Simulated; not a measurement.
Crystal: EuZn.

```
CELL_PARAMETERS angstrom
3.80800 0.00000 0.00000
0.00000 3.80800 0.00000
0.00000 0.00000 3.80800
ATOMIC_POSITIONS crystal
Eu 0.00000 0.00000 0.00000
Zn 0.50000 0.50000 0.50000
```

* Program: an electronic-structure code
* Task: single point
* Functional: PBE
* Potentials or basis: built-in PAW
* Cutoff: 420 eV (not typed: the program's choice for these potentials)
* k mesh: 7 × 7 × 7
* Occupations: fermi-dirac, width 0.05 eV
* Spin: collinear spin, ferromagnetic start
* Starting moments: [7.0, 0.0] μB

On this cell: pressure -1.5 GPa; largest force zero by symmetry; net moment 6.99 μB per cell; site moments Eu +6.78; Zn +0.02 μB; band gap on the k mesh none (metal or under the smearing width).

The same run follows on a disturbed copy (atoms moved at random, drawn with an rms of 0.05 Å):

```
Eu Zn
1.0
     3.80800    0.00000    0.00000
     0.00000    3.80800    0.00000
     0.00000    0.00000    3.80800
Eu Zn
1 1
Direct
  0.99641 0.99685 0.00520
  0.48926 0.50367 0.51030
```

**Question.** What changes?

**Answer.** The energy (extrapolated to zero smearing) moves by +0.8 meV/atom; pressure -1.5 GPa; largest force 0.080 eV/Å; net moment 6.99 μB per cell; site moments Eu +6.77; Zn +0.02 μB; band gap on the k mesh none (metal or under the smearing width).

Forces in eV/Å, atoms in the order of the input:
```
Eu  -0.051  0.049  0.037
Zn   0.051 -0.049 -0.037
```

Caveats: spin-orbit coupling is left out, which moves the levels of the heavy elements; without U or exact exchange the f levels are misplaced, which can close gaps and shift moments and volumes.

Of two timed runs behind this (PBE single point; inputs of 2 atoms), the shorter took 3.4 s of wall time and the longer 40 s, on 2 threads of Arm Neoverse V1. Launch command: `dft run input.yaml --threads 2 --pin off --max-ram 5120MiB --backend cpu --events-out ev --progress --plain --runs-dir out`. The hosts were shared, so the times are rough. The program was a development build.
